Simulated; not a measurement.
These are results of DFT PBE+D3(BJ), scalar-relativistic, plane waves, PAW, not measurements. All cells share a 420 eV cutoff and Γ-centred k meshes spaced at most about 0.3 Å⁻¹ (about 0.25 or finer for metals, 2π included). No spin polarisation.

Each guess is relaxed in cell and atoms at zero pressure, on a coarse mesh first where it starts far from rest and then on a converged one. The steps can't lower the symmetry of the start, but it can rise. Energies are static (0 K, no zero-point motion).

This guess for SnSe2 isn't its lowest structure:

```
Sn Se
1.0
     1.57315    0.90826    6.22055
    -1.57315    0.90826    6.22055
     0.00000   -1.81652    6.22055
Sn Se
1 2
Direct
  0.91665 0.91665 0.91665
  0.66667 0.66667 0.66667
  0.50213 0.50213 0.50213
```

Problem. What does it relax into?

Solution. R3m at 17.8 Å³/atom → R3m (3R molybdenite type) at 24.3 Å³/atom. Conventional cell: a = 3.839 Å, c = 17.105 Å. Sn has 6 Se at 2.80–2.83 Å; Se on its first site is surrounded by 3 Sn at 2.80 Å and 3 Se at 3.15 Å; around Se on its second site lie 3 Sn at 2.83 Å and 3 Se at 3.15 Å.

```
Sn Se
1.0
     1.91929    1.10810    5.70181
    -1.91929    1.10810    5.70181
     0.00000   -2.21621    5.70181
Sn Se
1 2
Direct
  0.08180 0.08180 0.08180
  0.31509 0.31509 0.31509
  0.51766 0.51766 0.51766
```

Problem. Compare it with the lowest SnSe2 structure at this level.

Solution. It lies 194 meV/atom above the lowest of the 3 forms computed, a structure that the Crystallography Open Database (COD) lists, of the cadmium iodide type. Space group P-3m1 (No. 164), trigonal, a = 3.842 Å, c = 5.992 Å. Sn is surrounded by 6 Se at 2.73 Å; Se is surrounded by 3 Sn at 2.73 Å. That form has 25.5 Å³/atom and a gap of 0.46 eV on its mesh; the guess's end has none. Counting Se atoms around Sn (those within 1.25 times the shortest such distance or 1.15 times the sum of covalent radii), the guess's end and the lowest form both have Sn 6. Shaken at random and relaxed again, the guess's end came back.

Kohn–Sham gaps at this level usually fall short of measured ones. The zero gap of R3m may come from the functional, which often closes small gaps. Some types were kept out of the candidates beforehand, so the set may lack a known form.
